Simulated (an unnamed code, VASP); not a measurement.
Given: the input of a run of VASP 6.6.1 on Ga2AsP.

Contents of INCAR:

```
PREC = Accurate
ENCUT = 520
EDIFF = 1E-7
ISMEAR = -1
SIGMA = 0.05
LREAL = F
LASPH = T
NELM = 80
ALGO = Normal
ISIF = 2
LWAVE = F
LCHARG = F
GGA = PE
NBANDS = 26
```

The input KPOINTS:

```
regular mesh
0
Gamma
  8 8 8
```

Contents of POSCAR:

```
Ga2AsP
1.0
    1.9519203867      1.1269417607      6.3741946830
   -1.9519203867      1.1269417607      6.3741946830
    0.0000000000     -2.2538835213      6.3741946830
As Ga P
1 2 1
Direct
    0.8750665300      0.8750665300      0.8750665300
    0.4975089600      0.4975089600      0.4975089600
    0.0024443000      0.0024443000      0.0024443000
    0.3749802200      0.3749802200      0.3749802200
```

Potentials or basis: VASP PAW PBE potentials, release 64 (As, Ga_d, P).

The run is started by

```sh
$ cat potpaw_PBE.64/As/POTCAR potpaw_PBE.64/Ga_d/POTCAR potpaw_PBE.64/P/POTCAR > POTCAR
$ mpirun -np 1 vasp_std > vasp.out
```

**Question.** Set up the same calculation for the unnamed code. Potentials there: unnamed-code PAW.

**Answer.** As run (the cutoff follows the program's own potentials):

Contents of input.yaml:

```yaml
crystal:
  lattice:
    - [1.9519203867, 1.1269417607, 6.374194683]
    - [-1.9519203867, 1.1269417607, 6.374194683]
    - [0.0, -2.2538835213, 6.374194683]
  atoms:
    - { symbol: As, position: [0.87506653, 0.87506653, 0.87506653] }
    - { symbol: Ga, position: [0.49750896, 0.49750896, 0.49750896] }
    - { symbol: Ga, position: [0.0024443, 0.0024443, 0.0024443] }
    - { symbol: P, position: [0.37498022, 0.37498022, 0.37498022] }
hamiltonian:
  xc: pbe
  pseudopotentials: { kind: paw }
kpoints:
  mp_grid: { grid: [8, 8, 8] }
scf:
  occupations: { method: fermi_dirac, width: 0.05 }
output:
  forces: true
  stress: true
  eigenvalues: true
```

Potentials or basis: unnamed-code PAW.

The run is started by

```console
$ dft run input.yaml --threads 2 --pin off --max-ram 5120MiB --backend cpu --events-out ev --progress --plain --runs-dir out
```

Both were run:

|  | VASP | unnamed code | unnamed code less VASP |
| --- | --- | --- | --- |
| gap on the k mesh at the Fermi level (eV) | 1.13 | 1.13 | +0.005 |
| least direct gap on the mesh (eV) | 1.13 | 1.13 | +0.005 |
| pressure (GPa) | 4.5 | 4.4 | -0.09 |
| rms of the force components (eV/Å) | 0.031 | 0.026 | -0.0046 |

Atom by atom the forces differ by 0.007 eV/Å (rms over components). With one functional, cell and mesh, what is left measures potentials, basis and numerics. The two sets of potentials don't hold the same shells in valence.

A k mesh can miss the band edges.

Cost of the runs:

|  | VASP | unnamed code |
| --- | --- | --- |
| wall time | not given | 5.7 s |
| run on | 1 core | 2 threads |
| processor | Intel Xeon Platinum 8488C (Sapphire Rapids) | Arm Neoverse V2 |
| launch command | `mpirun -np 1 vasp_std > vasp.out` | `dft run input.yaml --threads 2 --pin off --max-ram 5120MiB --backend cpu --events-out ev --progress --plain --runs-dir out` |

Each time is that of a single run on a host shared with other jobs, which can slow it. A run may also have computed things that aren't shown. The unnamed code was a development build. These times show the scale of the cost.
